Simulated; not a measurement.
# Sr across functionals

```xyz
1
Lattice="-2.4250 2.4250 2.4250 2.4250 -2.4250 2.4250 2.4250 2.4250 -2.4250" Properties=species:S:1:pos:R:3 pbc="T T T"
Sr    0.0000    0.0000    0.0000
```

The cell is a measured one (Crystallography Open Database entry 9008551); the temperature and pressure of the measurement aren't taken into account, and nothing was relaxed. It was measured hot, at 887 K.

One fixed cell is solved with several functionals by all-electron LAPW, scalar-relativistically. A positive pressure means that the functional wants a larger cell.

Numerical set-up: a Γ-centred 10×10×10 k mesh, Fermi–Dirac smearing of 0.05 eV, basis error target 0.5 meV/atom, no spin polarisation.

**Question.** One of the runs gave P (GPa) = -1.15, lowest level at Γ above −25 eV, from the valence-band top or, without a gap, the Fermi level (eV) = -18.52. Which setting was it?
A. r²SCAN
B. PBEsol
C. LDA
D. PBE

**Answer.** B. The full set:
| setting | P (GPa) | lowest level at Γ above −25 eV, from the valence-band top or, without a gap, the Fermi level (eV) |
| --- | --- | --- |
| PBE | -0.60 | -18.58 |
| LDA | -1.85 | -18.54 |
| PBEsol | -1.15 | -18.52 |
| r²SCAN | -0.23 | -19.31 |

Time and hardware: 4 timed runs behind this needed 1.8 to 2.7 s of wall time each, on one thread (processor not recorded). The program was a development build.
